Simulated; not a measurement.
## Sn2Pt: the effect of functional

The system is Sn2Pt.

```xyz
3
Lattice="0.0000 3.2125 3.2125 3.2125 0.0000 3.2125 3.2125 3.2125 0.0000" Properties=species:S:1:pos:R:3 pbc="T T T"
Pt    0.0000    0.0000    0.0000
Sn    4.8187    4.8187    4.8187
Sn    1.6062    1.6062    1.6062
```

Alike in all runs:

* Program: an electronic-structure code
* Task: band structure
* Potentials or basis: all-electron LAPW, scalar-relativistic
* Cutoff: 245 eV (chosen from the basis error)
* Basis error allowed: 0.002 eV/atom
* k mesh: 7 × 7 × 7
* Occupations: fermi-dirac, width 0.05 eV
* Spin: no spin polarisation

| functional | pressure (GPa) |
| --- | --- |
| PBEsol | 1.7 |
| LDA | -0.9 |
| r2SCAN | ? |

Problem. What does the run with functional r2SCAN give?

Solution. Pressure 3.2 GPa.

Cost: 3 timed runs behind this (inputs of 3 atoms) needed 15 to 20 s of wall time each, on 2 threads of Arm Neoverse V1. The hosts were shared, so the times are rough. The program was a development build.
